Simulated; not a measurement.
Input and command of a calculation (plane waves; scalar-relativistic PAW potentials unless the input names others):

```yaml
crystal:
  lattice:
    - [3.1787670124, 0.0, 0.0]
    - [-1.5893835062, 2.7528929855, 0.0]
    - [0.0, 0.0, 12.3557404426]
  atoms:
    - { symbol: Mo, position: [0.6666666667, 0.3333333333, 0.25] }
    - { symbol: Mo, position: [0.3333333333, 0.6666666667, 0.75] }
    - { symbol: Se, position: [0.3333333333, 0.6666666667, 0.3875009185] }
    - { symbol: Se, position: [0.6666666667, 0.3333333333, 0.8875009185] }
    - { symbol: Se, position: [0.3333333333, 0.6666666667, 0.1124990815] }
    - { symbol: Se, position: [0.6666666667, 0.3333333333, 0.6124990815] }
basis:
  ecutwfc: 420
kpoints:
  mp_grid: { grid: [9, 9, 2] }
hamiltonian:
  xc: pbe
  Dispersion: d3bj
scf:
  occupations: { method: gaussian, width: 0.02 }
  max_iter: 80
output:
  forces: true
  eigenvalues: true
  stress: true
```

```bash
dft run input.yaml --threads 1 --pin off --max-ram 2560MiB --backend cpu --events-out ev --progress --plain --runs-dir out
```

Problem. What is wrong with this input?

Solution. The program refuses it, because of a misspelt key (the key hamiltonian.dispersion typed as Dispersion). With the key spelt rightly it is accepted.

Abridged log:
```
Error: YAML parse error: error: line 19 column 3: unknown field `Dispersion`, expected one of xc, dispersion, noncollinear_xc, pseudopotentials, hubbard, deformation_potential_offset, integrals
  --> <input>:19:3
   |
17 | hamiltonian:
18 |   xc: pbe
19 |   Dispersion: d3bj
   |   ^ unknown field `Dispersion`, expected one of xc, dispersion, noncollinear_xc, pseudopotentials, hubbard, deformation_potential_offset, integrals
20 | scf:
21 |   occupations: { method: gaussian, width: 0.02 }
   |
```